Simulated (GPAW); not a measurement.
Crystal: LiPd.

```xyz
2
Lattice="2.7673 0.0000 0.0000 -1.3837 2.3966 0.0000 0.0000 0.0000 4.1306" Properties=species:S:1:pos:R:3 pbc="T T T"
Pd    0.0000    1.5977    2.0653
Li    0.0000    0.0000    0.0000
```

- Program: GPAW 26.7.0
- Task: single point
- Functional: PBE
- Potentials or basis: GPAW PAW data sets (gpaw-data 1.2.1)
- Cutoff: 800 eV
- Basis: pw
- k mesh: 11 × 11 × 7
- Occupations: fermi-dirac, width 0.05 eV
- Spin: no spin polarisation

On this cell: pressure 3.2 GPa; largest force under 0.003 eV/Å; band gap on the k mesh none (metal or under the smearing width).

The same run follows on a disturbed copy (atoms moved at random, drawn with an rms of 0.05 Å):

```xyz
2
Lattice="2.7673 0.0000 0.0000 -1.3837 2.3966 0.0000 0.0000 0.0000 4.1306" Properties=species:S:1:pos:R:3 pbc="T T T"
Pd   -0.0531    1.5993    2.0246
Li    0.0190   -0.0150    0.0491
```

Problem. What changes?

Solution. The energy (extrapolated to zero smearing) moves by +10.1 meV/atom; pressure 3.5 GPa; largest force 0.397 eV/Å; band gap on the k mesh none (metal or under the smearing width).

Forces in eV/Å, atoms in the order of the input:
```
Pd   0.075 -0.023  0.389
Li  -0.075  0.023 -0.389
```

Stress tensor (GPa, compression positive):
```
 3.80 -0.70  0.20
-0.70  3.50 -0.06
 0.20 -0.06  3.18
```

Run times: of two timed runs behind this (PBE single point; inputs of 2 atoms), the shorter needed 16 s of wall time and the longer 1.9 min, on one thread of Intel Xeon 6975P-C (Granite Rapids). The hosts were shared with other jobs.
